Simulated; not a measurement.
# Stress against strain in BaTiO3

```yaml
crystal:
  lattice:
    - [3.99980, 0.00000, 0.00000]
    - [0.00000, 3.99980, 0.00000]
    - [0.00000, 0.00000, 4.01800]
  atoms:
    - { symbol: Ba, position: [0.00000, 0.00000, 0.00000] }
    - { symbol: Ti, position: [0.50000, 0.50000, 0.50000] }
    - { symbol: O, position: [0.50000, 0.50000, 0.00000] }
    - { symbol: O, position: [0.50000, 0.00000, 0.50000] }
    - { symbol: O, position: [0.00000, 0.50000, 0.50000] }
```

Atoms are numbered in the order listed.

Conventional cell: a = 4.000 Å, b = 4.000 Å, c = 4.018 Å, α = 90.00°, β = 90.00°, γ = 90.00°. Ba (atom 1) is surrounded by 12 O at 2.83 Å. Ti (atom 2) is surrounded by 6 O at 2.00 to 2.01 Å. O (atom 3) is surrounded by 2 Ti at 2.01 Å. O (atom 4) has 2 Ti at 2.00 Å as nearest neighbours.

The cell is COD entry 2100860, as deposited and not checked against the literature; nothing was relaxed.

No spin–orbit coupling, which matters for the heavy atoms here.

Theory: DFT, PBE, all-electron LAPW, scalar-relativistic.

The runs use a Γ-centred 7×7×7 k mesh, Fermi–Dirac smearing of 0.03 eV, basis error target 1 meV/atom, no spin polarisation.

The strain is applied along the Cartesian axes of the cell as listed (the other components stay zero). Fractional coordinates are held (clamped ions).

σ is the change of stress from the unstrained cell, whose pressure is 1.69 GPa (positive in compression); in σ tension is positive, so slopes are stress–strain coefficients at that pressure.

Only quantities that a quadratic follows smoothly over the whole series are listed; rougher ones are left out.

```tsv
εzz	σzz (GPa)	σxx (GPa)
-0.0300	-10.15	-3.50
-0.0100	-3.04	-1.11
0.0000	0.00	0.00
0.0100	2.74	1.05
0.0200	5.21	2.04
0.0300	7.43	2.98
```

Problem. Fit the series and read off the stiffness at zero strain.

Solution. Least-squares fits y = p0 + p1 x + p2 x² to the rows give σzz (GPa): p1 = 292, p2 = -1500; σxx (GPa): p1 = 108, p2 = -290. So C33 = 292 GPa and C13 = 108 GPa, for these axes.

Problem. One run, at εzz = -0.0200, is withheld. Predict its row.

Solution. The fits give -6.46, -2.28; the run gave -6.42, -2.27.

Time and hardware: 7 timed runs behind this (inputs of 5 atoms) needed 29 to 39 s of wall time each (median 35 s), on 2 threads of various Arm Neoverse and Intel Xeon processors. Launch command: `dft run input.yaml --threads 2 --pin off --max-ram 6144MiB --backend cpu --events-out ev --progress --plain --runs-dir out`. The hosts were shared, so the times are rough. The program was a development build.
